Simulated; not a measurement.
## NMR crystallography of AlAs with oxygen replacing As: given against relaxed positions

Start: a supercell of AlAs (zinc blende type, F-43m) built from a structure deposited in the COD, with all atoms left at the host's positions.

Space group F-43m (No. 216); a = 16.9824 Å.

```
site  Wyckoff  site symmetry       x       y       z
 Al1      16e            .3m  0.4167  0.0833  0.4167
 Al3      24g           2.mm  0.7500  0.0833  0.7500
 Al5      48h            ..m  0.7500  0.9167  0.5833
Al14       4d           -43m  0.7500  0.7500  0.7500
Al18      16e            .3m  0.0833  0.5833  0.9167
   O       4a           -43m  0.5000  0.0000  0.5000
As29      48h            ..m  0.6667  0.0000  0.6667
As32      16e            .3m  0.8333  0.8333  0.6667
As36      16e            .3m  0.1667  0.6667  0.8333
As42      24f           2.mm  0.0000  0.6667  0.0000
```

One atom of each set is listed; the run and its k-mesh use a cell of 54 atoms with edges of 12.01, 12.01, 12.01 Å.

Method: Kohn–Sham DFT, PBE, plane waves and PAW, scalar-relativistic, 420 eV cutoff, Γ-centred 2×2×2 k-points, Fermi–Dirac smearing 0.01 eV, cell charge +1.

The largest force at the start is 1.3 eV/Å. Relaxing the ions at fixed cell moves them by 0.274 Å at most (atom 1, Al) and 0.083 Å rms.

| site | moved (Å) | first shell before | first shell after | V_zz before (10²¹ V/m²) | η before |
| --- | --- | --- | --- | --- | --- |
| Al1 | 0.274 | 3 As at 2.45 Å; also 1 O at 2.45 Å | 1 O at 2.18 Å, 3 As at 2.49 Å | 4.68 | 0.00 |
| Al3 | 0.014 | 4 As at 2.45 Å | 4 As at 2.45–2.52 Å | -0.28 | 0.64 |
| Al5 | 0.003 | 4 As at 2.45 Å | 4 As at 2.45 Å | -0.13 | 0.79 |
| Al18 | 0.018 | 4 As at 2.45 Å | 4 As at 2.45 Å | 0.029 | 0.00 |
| O | 0.000 | 4 Al at 2.45 Å | 4 Al at 2.18 Å | 0.00 | – |
| As29 | 0.074 | 4 Al at 2.45 Å | 4 Al at 2.45–2.52 Å | 3.80 | 0.20 |
| As32 | 0.003 | 4 Al at 2.45 Å | 4 Al at 2.45 Å | -0.61 | 0.00 |
| As36 | 0.015 | 4 Al at 2.45 Å | 4 Al at 2.45 Å | -0.69 | 0.00 |
| As42 | 0.002 | 4 Al at 2.45 Å | 4 Al at 2.45 Å | -0.24 | 0.22 |

**Question.** What are V_zz and η after the relaxation?

**Answer.** 

```json
{"site": "Al1", "V_zz after": "3.24", "η after": "0.00", "change of V_zz": "-1.44"}
{"site": "Al3", "V_zz after": "-0.94", "η after": "0.31", "change of V_zz": "-0.66"}
{"site": "Al5", "V_zz after": "0.21", "η after": "0.68", "change of V_zz": "–"}
{"site": "Al18", "V_zz after": "0.23", "η after": "0.00", "change of V_zz": "+0.20"}
{"site": "O", "V_zz after": "0.00", "η after": "–", "change of V_zz": "0.00"}
{"site": "As29", "V_zz after": "7.21", "η after": "0.05", "change of V_zz": "+3.41"}
{"site": "As32", "V_zz after": "-0.69", "η after": "0.00", "change of V_zz": "-0.08"}
{"site": "As36", "V_zz after": "-1.06", "η after": "0.00", "change of V_zz": "-0.37"}
{"site": "As42", "V_zz after": "-0.18", "η after": "0.79", "change of V_zz": "+0.06"}
```

The largest change of V_zz along a kept axis is on As29, from 3.80 to 7.21. In per cent, |V_zz| changes by -31 on Al, +14 to +90 on As (all sites that start above 0.5). Where |V_zz| stays above 0.1 and the axes keep their order, η moves most on As42, from 0.22 to 0.79. On Al5 the largest principal value lies along another axis in the second run, so the two V_zz can't be compared directly. Other sites without a gradient aren't listed.

The defect repeats with the cell of 54 atoms, so it feels its images: sites between two images don't show the values beside a lone defect, and zeros or small values of η there can come from the images' arrangement. A uniform background compensates the cell's charge.
Before: With a gap of 0.7 eV on this mesh, small gradients can still move by 0.1 × 10²¹ V/m² or more as the k-mesh gets denser. The neighbours have not yet relaxed around the defect (largest force 1.3 eV/Å), so a real crystal will differ.
After: The relaxation keeps the site symmetry -43m of the start, so the impurity can't leave its site; a start off the site could end lower. With a gap of 0.2 eV on this mesh, small gradients can still move by 0.1 × 10²¹ V/m² or more as the k-mesh gets denser.

Of two timed runs behind this (inputs of 54 atoms), the shorter needed 38 s of wall time and the longer 94 s, on 4 threads of Arm Neoverse V2. Launch command: `dft run input.yaml --threads 4 --pin off --max-ram 8192MiB --backend cpu --events-out ev --progress --plain --runs-dir out`. The machines were shared, so the times are rough. The program was a development build.
